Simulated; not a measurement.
Runs of the program on Pd. It takes space group Fm-3m (No. 225, cubic). Conventional cell: a = 3.893 Å, b = 3.893 Å, c = 3.893 Å, α = 90.00°, β = 90.00°, γ = 90.00°. Pd (site symmetry m-3m) is surrounded by 12 Pd at 2.75 Å.

```csv
task,level,potentials or basis,spin,U,fixed moment (μB),cell,k mesh,cutoff (eV),smearing,optics k mesh,broadening,start of the occupations,double counting,hubbard projectors,basis error allowed,other keys,mesh quality,gap on the mesh (eV),pressure (GPa),moment (μB)
optical spectrum,PBEsol+D3(BJ),"all-electron LAPW, scalar-relativistic","collinear, random start",-,-,as given,12 × 12 × 12,247,fermi-dirac 0.05 eV,12 × 12 × 12,0.2 eV,-,-,-,0.002 eV/atom,-,not flagged,none,-,0.11
single point,r2SCAN+D4+U,"all-electron LAPW, scalar-relativistic","collinear, ferromagnetic start",Pd d U = 2 eV,-,cell strained at random at fixed volume,12 × 12 × 12,273,fermi-dirac 0.1 eV,-,-,low_spin,fll,ortho-atomic,0.001 eV/atom,-,not flagged,none,2.6,0.39
single point,r2SCAN+U,"all-electron LAPW, scalar-relativistic","collinear, ferromagnetic start",Pd d U = 8 eV,1.0,as given,12 × 12 × 12,528,fermi-dirac 0.1 eV,-,-,auto,fll,atomic,0.002 eV/atom,hamiltonian.pseudopotentials.lapw.muffin_tin_radii = 0.963,not flagged,-,(b),-
single point,PBE,"all-electron LAPW, scalar-relativistic",off,-,-,as given,7 × 7 × 7,247,fermi-dirac 0.02 eV,-,-,-,-,-,0.002 eV/atom,-,coarse,none,7.7,-
electron localisation function,RPBE-LYP,all-electron PAW datasets made for the crystal,off,-,-,as given,12 × 12 × 12,260,fermi-dirac 0.05 eV,-,-,-,-,-,-,-,not flagged,none,23.1,-
atomic charges,revPBE+D3(BJ),"all-electron LAPW, inner shells corrected to Dirac's equation","collinear, ferromagnetic start",-,-,as given,12 × 12 × 12,260,cold 0.1 eV,-,-,-,-,-,0.001 eV/atom,basis.ecutwfc = 260,not flagged,none,-4.2,0.29
band structure,PBE+U,"all-electron LAPW, inner shells corrected to Dirac's equation","collinear, zero start",Pd d U = 7 eV,1.0,volume scaled by 1.04,12 × 12 × 12,240,gaussian 0.05 eV,-,-,auto,fll,atomic,0.002 eV/atom,-,not flagged,-,(a),-
```

Problem. Fill in the values left out.

Solution. (a) 2.2; (b) 5.3.

Caveats: some runs use coarse meshes; pairwise dispersion overbinds metals, which lowers pressure and volume (some runs); U is the effective U less J, on atomic orbitals that reach past the spheres (some runs); the U is typed as a test and isn't derived for this compound (some runs); the total moment is fixed, so each spin has its own Fermi level (some runs); local fields are left out (some runs); spectra need much finer meshes, so this one isn't converged (some runs); independent-particle spectra lack excitons (some runs).

A k mesh can miss the band edges, and the runs leave out spin-orbit coupling on Pd.

A gap of «none» marks a metal or a gap under the smearing width.

The runs don't all hold the same shells in valence.

Run times: 7 timed runs behind this took 3.4 s to 8.9 min of wall time each (median 80 s), on one thread of Intel Xeon Platinum 8175M (Skylake/Cascade Lake) or Intel Xeon Platinum 8259CL (Skylake/Cascade Lake). Of these: PBE single point, 3.4 s; PBE+U band structure, 2.8 min; r2SCAN+U single point, 5.7 min; r2SCAN+D4+U single point, 8.9 min. Launch command of the longest: `dft run input.yaml --threads 1 --pin off --max-ram 3072MiB --backend cpu --events-out ev --progress --plain --runs-dir out`. The times give a sense of scale, and aren't a controlled comparison. The hosts were shared, and the program was a development build.
